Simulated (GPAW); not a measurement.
Crystal: GaAs.

```xyz
2
Lattice="0.0000 2.8268 2.8268 2.8268 0.0000 2.8268 2.8268 2.8268 0.0000" Properties=species:S:1:pos:R:3 pbc="T T T"
As    4.2403    4.2403    4.2403
Ga    0.0000    0.0000    0.0000
```

```yaml
Program: GPAW 26.7.0
Task: relaxation of cell and atoms
Functional: RPBE
Potentials_or_basis: the program's PAW data sets (release 1.2.1) made for this functional
Cutoff: 600 eV
Basis: pw
k_mesh: 8 × 8 × 8
Occupations: fermi-dirac, width 0.05 eV
Spin: no spin polarisation
```

At the start: pressure 6.3 GPa; volume 22.59 Å³/atom.

Task: Where does the relaxation end?

Result: Over 4 steps the energy falls by 38.3 meV/atom and the volume is 24.69 Å³/atom (+9.3 %); space group F-43m (No. 216, to 0.05 Å).

Step by step:
| step | energy change (eV) | largest force (eV/Å) | pressure (GPa) | volume (Å³) |
| --- | --- | --- | --- | --- |
| 1 | 0.0000 | 0.0000 | 6.33 | 45.18 |
| 2 | -0.0301 | 0.0000 | 4.75 | 46.05 |
| 3 | -0.0759 | 0.0000 | 0.50 | 49.01 |
| 4 | -0.0765 | 0.0000 | 0.06 | 49.39 |

Final structure:
```
As Ga
1.0
     0.00000    2.91208    2.91208
     2.91208    0.00000    2.91208
     2.91208    2.91208    0.00000
As Ga
1 1
Cartesian
  4.3681 4.3681 4.3681
  0.0000 0.0000 0.0000
```

Caveat: the real-space grid changes only in steps as the cell moves.

Timing: the RPBE cell relaxation behind this (2 atoms in its input) took 33 s of wall time on one thread of Arm Neoverse V2. The host was shared, so the time is rough.
